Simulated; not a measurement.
Order these states of MnBi₂Te₄ by energy

The cell (7 atoms) is MnBi₂Te₄ as an experimental structure (space group R-3m). Source: COD entry 7210230; the sample's temperature and pressure aren't taken into account, and it need not be the stable phase.

```
Mn Bi Te
1.0
     2.16685    1.25103   13.63677
    -2.16685    1.25103   13.63677
     0.00000   -2.50206   13.63677
Mn Bi Te
1 2 4
Direct
  0.00000 0.00000 0.00000
  0.42490 0.42490 0.42490
  0.57510 0.57510 0.57510
  0.13330 0.13330 0.13330
  0.86670 0.86670 0.86670
  0.29440 0.29440 0.29440
  0.70560 0.70560 0.70560
```

Site labels below count the atoms in this order, from 1.

The calculation used DFT, LDA+U, PAW, plane waves, scalar-relativistic in a development build ahead of 0.2.0.

```json
{"Hubbard term (Dudarev form)": "U − J = 3.9 eV on Mn d, on Löwdin-orthonormalised all-electron atomic orbitals", "Plane-wave cutoff": "420 eV", "k-point mesh": "5×5×5 (Γ-centred)", "Occupations": "Gaussian smearing, 0.05 eV"}
```

Site moments are integrals over atomic spheres and don't add up to the total.

A static U favours moments and orbital order; the result depends on U and need not be the measured state. With one magnetic atom in the cell its copies can only be parallel; orders in a larger cell may lie lower.

Only collinear orders within this cell were tried; the true ground state may need a larger cell.

Question: All of these are converged solutions of the same Hamiltonian in the same cell. Rank them by free energy, lowest first.
A. non-magnetic (no spin polarisation), no gap on the k-mesh; pressure -5.1 GPa
B. spin-polarised, site moments Mn1 4.57 μB, total 5.00 μB per cell, a gap of 0.38 eV on the k-mesh; pressure -2.1 GPa
C. spin-polarised, site moments Mn1 1.24 μB, total 1.00 μB per cell, a gap of 0.49 eV on the k-mesh; pressure -3.6 GPa

Answer: B (0.0 meV/atom), C (396 meV/atom), A (622 meV/atom).

Run times: 3 timed runs behind this (inputs of 7 atoms) needed 31 s to 3.5 min of wall time each, on 2 threads of Arm Neoverse V1. Launch command: `dft run input.yaml --threads 2 --pin off --max-ram 5120MiB --backend cpu --events-out ev --progress --plain --runs-dir out`. The hosts were shared with other jobs.
